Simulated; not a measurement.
Cell and atoms are relaxed with the symmetry kept. Start:

```cif
data_structure
_symmetry_space_group_name_H-M 'R-3m:H'
_symmetry_Int_Tables_number 166
_cell_length_a 3.7150
_cell_length_b 3.7150
_cell_length_c 18.3000
_cell_angle_alpha 90.000
_cell_angle_beta 90.000
_cell_angle_gamma 120.000
_cell_volume 218.73
loop_
_atom_site_label
_atom_site_type_symbol
_atom_site_symmetry_multiplicity
_atom_site_Wyckoff_symbol
_atom_site_fract_x
_atom_site_fract_y
_atom_site_fract_z
_atom_site_occupancy
Ni1 Ni 3 a 0.00000 0.00000 0.00000 1
Br1 Br 6 c 0.33333 0.66667 0.92167 1
```

Method: DFT r2SCAN, scalar-relativistic, plane waves, PAW.

Settings: cutoff 500 eV, Γ-centred mesh 9×9×9 on the computed 3-atom cell, Gaussian smearing of 0.02 eV; collinear spin from starting moments 1.71 0.19 0.19 μB.

Problem. What does it relax to?

Solution. The volume rises by 0.50 Å³/atom to 24.80 Å³/atom, and the energy falls by 9.3 meV/atom. The cell ends with a moment of 2.00 μB (only this magnetic start was tried). Final structure:
```yaml
crystal:
  lattice:
    - [1.83272, 1.05812, 6.39430]
    - [-1.83272, 1.05812, 6.39430]
    - [0.00000, -2.11624, 6.39430]
  atoms:
    - { symbol: Ni, position: [0.00000, 0.00000, 0.00000] }
    - { symbol: Br, position: [0.25946, 0.25946, 0.25946] }
    - { symbol: Br, position: [0.74054, 0.74054, 0.74054] }
```

Course of the relaxation (steps run on the plane waves of an earlier cell, and the basis is chosen afresh near the end, so energy and pressure can step there; trial steps that raised the energy were taken back; energies are free energies):

```
step E − E_final (meV/atom) largest force component (eV/Å) P (GPa) V (Å³/atom)
   1                     9.3                           0.322    -1.59        24.30
   2                     4.4                           0.256     0.39        24.76
   3                     0.6                           0.018     0.04        24.47
   4                     0.3                           0.001     0.07        24.55
   5                     0.2                           0.004     0.04        24.71
   6                     0.3                           0.001     0.01        24.80
   7                     0.0                           0.001     0.01        24.80
```

The state reached may not be the lowest one. The cell holds one magnetic atom, so it can only be ferromagnetic; an antiferromagnetic order may lie lower. The cell holds layers, and where no dispersion correction was added their binding is poorly described.

Cost: 1 run of about 5.9 core-minutes, on Arm Neoverse V1 (shared hosts).